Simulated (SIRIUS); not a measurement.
Crystal: Ti3AlC.

```
CELL_PARAMETERS angstrom
4.16994 0.00000 0.00000
0.00000 4.16994 0.00000
0.00000 0.00000 4.16994
ATOMIC_POSITIONS crystal
Ti 0.00000 0.50000 0.50000
Ti 0.50000 0.00000 0.50000
Ti 0.50000 0.50000 0.00000
Al 0.00000 0.00000 0.00000
C 0.50000 0.50000 0.50000
```

The cell comes from a database or a generator and needn't be the stable form of this composition.

Base run:

| Quantity | Value |
| --- | --- |
| Program | SIRIUS 7.10.0 |
| Functional | PBEsol |
| Potentials or basis | PseudoDojo 0.4.1 PBE standard (scalar relativistic) |
| Cutoff | 1152 eV |
| Density cutoff | 4606 eV |
| k mesh | 5 × 5 × 5 |
| Occupations | fermi-dirac, width 0.05 eV |
| Spin | no spin polarisation |

Its results: band gap on the k mesh none (metal or under the smearing width); pressure -3.1 GPa.

Problem. After a change of settings the same cell gave: band gap on the k mesh none (metal or under the smearing width); pressure -6.0 GPa. Which change was it?
A. functional from PBEsol to RPBE; libxc names from ["XC_GGA_X_PBE_SOL", "XC_GGA_C_PBE_SOL"] to ["XC_GGA_X_RPBE", "XC_GGA_C_PBE"]
B. functional from PBEsol to BPBE; libxc names from ["XC_GGA_X_PBE_SOL", "XC_GGA_C_PBE_SOL"] to ["XC_GGA_X_B88", "XC_GGA_C_PBE"]
C. functional from PBEsol to BLYP; libxc names from ["XC_GGA_X_PBE_SOL", "XC_GGA_C_PBE_SOL"] to ["XC_GGA_X_B88", "XC_GGA_C_LYP"]
D. functional from PBEsol to LDA; libxc names from ["XC_GGA_X_PBE_SOL", "XC_GGA_C_PBE_SOL"] to ["XC_LDA_X", "XC_LDA_C_PW"]

Solution. D.

Caveats: the potentials were made for another functional, which shifts forces and pressure.

Runs at the PBE level aren't shown here.

Time and hardware: 10 timed runs behind this (inputs of 5 atoms) took 63 to 77 s of wall time each (median 69 s), on one thread of Arm Neoverse V2. For example: BLYP single point, 66 s; RPBE single point, 67 s; LDA single point, 70 s; PBEsol single point, 71 s; BPBE single point, 76 s. This isn't a like-for-like benchmark. The hosts were shared with other jobs.
